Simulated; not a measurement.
Runs of the program on CrClO. It takes space group Pmmn (No. 59, orthorhombic). The conventional cell has a = 3.190 Å, b = 3.867 Å, c = 7.952 Å, α = 90.00°, β = 90.00°, γ = 90.00°. Cr (site symmetry mm2) has 4 O at 1.98 to 2.03 Å as nearest neighbours. Around Cl (site symmetry mm2) lie 2 Cr at 2.32 Å. O (site symmetry mm2) has 4 Cr at 1.98 to 2.03 Å as nearest neighbours. The cell is a database's computed one.

```csv
task,level,U,points for each segment of the path,hubbard projectors,double counting,gap on the mesh (eV),pressure (GPa),moment (μB),largest force (eV/Å)
band structure,PBEsol,-,14,-,-,0.59,(c),6.00,0.25
band structure,PBEsol+U,Cr d U = 6 eV,14,ortho-atomic (the default),fll (the default),1.91,(a),6.00,0.18
band structure,PBEsol+U,Cr d U = 3 eV,14,ortho-atomic (the default),fll (the default),1.46,-0.3,6.00,0.07
band structure,PBEsol+U,Cr d U = 5 eV,14,ortho-atomic (the default),fll (the default),1.80,1.3,6.00,0.10
band structure,PBEsol+U,Cr d U = 2 eV,14,ortho-atomic (the default),fll (the default),1.21,-1.1,6.00,0.12
band structure,PBEsol+U,Cr d U = 8 eV,14,ortho-atomic (the default),fll (the default),2.04,(b),6.00,0.35
band structure,PBEsol+U,Cr d U = 1 eV,14,ortho-atomic (the default),fll (the default),0.92,-1.9,6.00,0.19
```

Alike in all rows: potentials or basis built-in PAW; spin collinear, ferromagnetic start; cell as given; k mesh 8 × 7 × 4; cutoff (eV) 420; smearing fermi-dirac 0.05 eV.

Estimate the missing entries.

(a) 2.1; (b) 3.9; (c) -2.6.

Caveats: this functional lacks dispersion, which binds the layers, so the pressure and a relaxed spacing across them are unreliable; only a ferromagnetic start was run, and an antiferromagnetic order may lie lower in energy; the PAW data sets come from PBE, with cores solved anew for the run's functional, which leaves a small shift of forces and pressure; the magnetic or orbital state may not be the lowest (some runs).

A k mesh can miss the band edges.

Not every run made on this cell is shown here.

Wall time of the runs with 6 atoms in the input: PBEsol band structure, 66 s; PBEsol+U band structure (6 runs), 64 s to 3.5 min each. They ran on 2 threads of Intel Xeon Platinum 8259CL (Skylake/Cascade Lake). Launch command: `dft run input.yaml --threads 2 --pin off --max-ram 5632MiB --backend cpu --events-out ev --progress --plain --runs-dir out`. Each time covers all that its run computed. The hosts were shared, and the program was a development build.
